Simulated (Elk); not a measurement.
TlI in Elk: the effect of functional

TlI:

```
Tl I
1.0
     4.19800    0.00000    0.00000
     0.00000    4.19800    0.00000
     0.00000    0.00000    4.19800
Tl I
1 1
Direct
  0.00000 0.00000 0.00000
  0.50000 0.50000 0.50000
```

Alike in all runs:

* Program: Elk 11.2.3 (patched build)
* Task: band structure
* Potentials or basis: APW+lo
* rgkmax: 8
* k mesh: 6 × 6 × 6
* Occupations: fermi-dirac, width 0.05 eV
* Spin: no spin polarisation

Task: One run gave: gap on the mesh 2.32 eV. Which functional did it use?
A. LDA
B. TB-mBJ
C. PBEsol

Result: B.

```csv
functional,gap on the mesh (eV)
LDA,1.47
PBEsol,1.51
TB-mBJ,2.32
```

Caveats: spin-orbit coupling is left out, which as a rule narrows the gap of such compounds by several tenths of an eV; some core charge leaks from the spheres; this is a model potential without an energy functional, so only levels have meaning (some runs).

Wall times with 2 atoms in the input: LDA band structure, 13 s; PBEsol band structure, 13 s; TB-mBJ band structure, 1.7 min. They ran on 2 threads of Arm Neoverse V2. Launch command: `OMP_NUM_THREADS=2 elk`. This isn't a like-for-like benchmark. The hosts were shared with other jobs.
